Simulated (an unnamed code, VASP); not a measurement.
**C (a cell with a defect): VASP beside the unnamed code**

```
CELL_PARAMETERS angstrom
-4.93348 0.00000 0.00000
0.00000 -4.27707 0.00000
0.00000 0.00000 8.14990
ATOMIC_POSITIONS crystal
C 0.44222 0.19537 0.23112
C 0.56531 0.78565 0.78272
C 0.45210 0.53268 0.24710
C 0.56531 0.45016 0.78288
C 0.18269 0.70379 0.24736
C 0.31534 0.28569 0.78310
C 0.19251 0.04116 0.23131
C 0.31530 0.95021 0.78312
C 0.93965 0.20282 0.22169
C 0.06535 0.78575 0.78288
C 0.93684 0.53345 0.21324
C 0.06535 0.45024 0.78266
C 0.69803 0.70316 0.21313
C 0.81533 0.28582 0.78229
C 0.69511 0.03375 0.22158
C 0.81534 0.95009 0.78232
C 0.31759 0.61780 0.41025
```

Alike in both runs: functional PBE; k mesh 2 × 3 × 2; occupations gaussian, width 0.05 eV; collinear spin.

The unnamed code relaxed the structure, and its values are those at the end. VASP's run is a single point on that final structure, the one shown.

|  | VASP | unnamed code |
| --- | --- | --- |
| version | VASP 6.6.1 | unnamed code |
| potentials or method | VASP PAW PBE potentials, release 64 (C) | scalar-relativistic, plane waves, PAW |
| plane-wave cutoff (eV) | 520 | 420 |
| valence electrons in the cell | 68 | 68 |

VASP gave:

* rms of the force components (eV/Å): 0.017
* net moment per atom (μB): 0.00

What did the unnamed code give for the same quantities?

rms of the force components (eV/Å): 0.004; net moment per atom (μB): 0.00.

The unnamed code warned: «seeded_moment_not_kept».

Caveats: the k mesh is coarse (spacing up to 0.64 Å⁻¹), so the values aren't converged. Expect the measured gap to be larger: semilocal functionals such as PBE lack the derivative discontinuity.

How long it took:

- unnamed code: 6.5 min of wall time on 1 thread of an Arm Neoverse V1, started by `dft run input.yaml --threads 1 --pin off --max-ram 3072MiB --backend cpu --events-out ev --progress --plain --runs-dir out`.

Each time is that of a single run on a shared host, so it is rough. The unnamed code's time covers its whole relaxation, of 27 steps. The unnamed code was a development build.
